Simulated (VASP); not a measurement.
In2Au:

```xyz
3
Lattice="0.0000 3.2510 3.2510 3.2510 0.0000 3.2510 3.2510 3.2510 0.0000" Properties=species:S:1:pos:R:3 pbc="T T T"
Au    0.0000    0.0000    0.0000
In    4.8765    4.8765    4.8765
In    1.6255    1.6255    1.6255
```

Base run:

| Item | Value |
| --- | --- |
| Program | VASP 6.6.1 |
| Functional | PBEsol |
| Potentials or basis | VASP PAW PBE potentials, release 64 (Au, In_d) |
| Cutoff | 520 eV |
| k mesh | 7 × 7 × 7 |
| Occupations | fermi-dirac, width 0.05 eV |
| Spin | no spin polarisation |

Its results: pressure 1.4 GPa.

The run is repeated on the same cell with these changes: functional from PBEsol to LDA; potentials or basis from VASP PAW PBE potentials, release 64 (Au, In_d) to VASP PAW LDA potentials, release 64 (Au, In_d). What comes out?

Pressure -0.7 GPa.

Caveats: the PAW data sets were made with another functional, which shifts forces and pressure a little (some runs).

Wall time of the runs with 3 atoms in the input: LDA band structure, 80 s; PBEsol band structure, 2.3 min. They ran on one MPI rank of AMD EPYC 9R45 (Zen 5). Launch command: `mpirun -np 1 vasp_std > vasp.out`. This isn't a like-for-like benchmark. The hosts were shared with other jobs.
